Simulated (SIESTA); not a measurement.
**TlBr in SIESTA: the effect of functional**

The system is TlBr.

```xyz
2
Lattice="3.9800 0.0000 0.0000 0.0000 3.9800 0.0000 0.0000 0.0000 3.9800" Properties=species:S:1:pos:R:3 pbc="T T T"
Tl    0.0000    0.0000    0.0000
Br    1.9900    1.9900    1.9900
```

Alike in all runs:

| Item | Value |
| --- | --- |
| Program | SIESTA 5.4.2 |
| Task | band structure |
| Basis | DZP (energy shift 0.003 Ry; two zetas on semicore shells) |
| Grid cutoff | 500 Ry |
| Energy shift | 0.003 Ry |
| k mesh | 7 × 7 × 7 |
| Occupations | fermi-dirac, width 0.05 eV |
| Spin | no spin polarisation |

```tsv
functional	potentials or basis	pressure (GPa)
PBE	PseudoDojo 0.4 standard (PBE files)	1.3
LDA	PseudoDojo 0.4 standard (LDA files)	?
PBEsol	PseudoDojo 0.4 standard (PBEsol files)	-1.1
```

**Question.** What does the run with functional LDA give?

**Answer.** Pressure -2.6 GPa.

Caveats: the basis of atomic orbitals isn't converged, which shifts pressures, moduli and gaps.

Wall time of the runs with 2 atoms in the input: LDA band structure, 24 s; PBE band structure, 26 s; PBEsol band structure, 28 s. They ran on one thread of Arm Neoverse V2. Each time covers all that its run computed. The hosts were shared with other jobs, which can slow a run.
